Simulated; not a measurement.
Sn: the effect of functional

Crystal: Sn.

```
Sn
1.0
    -1.93181    1.93181    1.93181
     1.93181   -1.93181    1.93181
     1.93181    1.93181   -1.93181
Sn
1
Direct
  0.00000 0.00000 0.00000
```

This isn't the form of Sn at room conditions, which is tetragonal (white tin).

The cell isn't the ideal one: volume scaled by 1.06.

Alike in all runs:

| Quantity | Value |
| --- | --- |
| Program | unnamed code |
| Task | single point |
| Potentials or basis | all-electron LAPW, scalar-relativistic |
| Basis error allowed | 0.001 eV/atom |
| k mesh | 10 × 10 × 10 |
| Occupations | fermi-dirac, width 0.05 eV |
| Spin | no spin polarisation |

| functional | cutoff | pressure (GPa) |
| --- | --- | --- |
| LDA | 163 eV (chosen from the basis error) | -5.4 |
| PBEsol | 162 eV (chosen from the basis error) | ? |
| r2SCAN | 162 eV (chosen from the basis error) | -3.0 |

What does the run with functional PBEsol give?

Pressure -4.3 GPa.

Run times: 3 timed runs behind this needed 1.9 to 3 s of wall time each, on one thread of AMD EPYC 7R13 (Zen 3) or Intel Xeon Platinum 8559C (Emerald Rapids). The hosts were shared with other jobs. The program was a development build.
